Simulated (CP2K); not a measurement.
Here is a CP2K 2026.2 calculation.

Contents of alni_scf.inp:

```
&GLOBAL
  PROJECT alni_scf
  RUN_TYPE ENERGY_FORCE
  PRINT_LEVEL LOW
&END GLOBAL
&FORCE_EVAL
  METHOD QS
  STRESS_TENSOR ANALYTICAL
  &DFT
    BASIS_SET_FILE_NAME BASIS_MOLOPT_UCL
    BASIS_SET_FILE_NAME BASIS_MOLOPT_UZH
    POTENTIAL_FILE_NAME GTH_POTENTIALS
    UKS T
    MULTIPLICITY 2
    &MGRID
      CUTOFF 600
      REL_CUTOFF 60
      NGRIDS 4
    &END MGRID
    &QS
      METHOD GPW
      EPS_DEFAULT 1.0E-10
    &END QS
    &KPOINTS
      SCHEME MONKHORST-PACK 9 9 9
      GAMMA_CENTERED T
      SYMMETRY T
      SYMMETRY_BACKEND SPGLIB
    &END KPOINTS
    &SCF
      SCF_GUESS ATOMIC
      EPS_SCF 1.0E-6
      MAX_SCF 150
      ADDED_MOS 13 14
      CHOLESKY OFF
      EPS_EIGVAL 1.0E-7
      &DIAGONALIZATION ON
        ALGORITHM STANDARD
      &END DIAGONALIZATION
      &MIXING ON
        METHOD PULAY_MIXING
        ALPHA 0.4
        BETA 1.5
        NBUFFER 6
      &END MIXING
      &SMEAR ON
        METHOD FERMI_DIRAC
        ELECTRONIC_TEMPERATURE [K] 580.226
      &END SMEAR
    &END SCF
    &XC
      &XC_FUNCTIONAL PBE
      &END XC_FUNCTIONAL
    &END XC
    &PRINT
      &KPOINTS ON
      &END KPOINTS
      &MULLIKEN ON
      &END MULLIKEN
      &MO ON
        ENERGIES T
        OCCUPATION_NUMBERS T
        &EACH
          QS_SCF 0
        &END EACH
        ADD_LAST NUMERIC
      &END MO
    &END PRINT
  &END DFT
  &SUBSYS
    &CELL
      ABC 2.8810000000 2.8810000000 2.8810000000
      ALPHA_BETA_GAMMA 90.0000000000 90.0000000000 90.0000000000
      PERIODIC XYZ
    &END CELL
    &COORD
      SCALED
      Ni  0.5000000000 0.5000000000 0.5000000000
      Al  0.0000000000 0.0000000000 0.0000000000
    &END COORD
    &KIND Ni
      BASIS_SET TZVP-MOLOPT-SR-GTH-q18
      POTENTIAL GTH-PBE-q18
      MAGNETIZATION 1.0
    &END KIND
    &KIND Al
      BASIS_SET TZVP-MOLOPT-PBE-GTH-q3
      POTENTIAL GTH-PBE-q3
      POTENTIAL_FILE_NAME POTENTIAL_UZH
    &END KIND
    &PRINT
      &ATOMIC_COORDINATES ON
      &END ATOMIC_COORDINATES
      &CELL ON
      &END CELL
    &END PRINT
  &END SUBSYS
  &PRINT
    &FORCES ON
    &END FORCES
    &STRESS_TENSOR ON
    &END STRESS_TENSOR
  &END PRINT
&END FORCE_EVAL
```

Potentials or basis: GTH_POTENTIALS Ni GTH-PBE-q18; POTENTIAL_UZH Al GTH-PBE-q3; TZVP-MOLOPT-SR-GTH, TZVP-MOLOPT-PBE-GTH basis.

Run with:

```bash
$ OMP_NUM_THREADS=1 cp2k.psmp -i alni_scf.inp -o alni_scf.out
```

Question: Estimate the pressure.

Answer: 2.1 GPa.

Question: Estimate the Mulliken charges.

Answer: Ni -0.38; Al +0.38 e.

Caveat: the basis of atomic orbitals isn't converged, which shifts pressures, moduli and gaps.

Timing: the PBE single point behind this (2 atoms in its input) needed 1.8 min (wall time) on one thread of Arm Neoverse V2. The host was shared, so the time is rough.
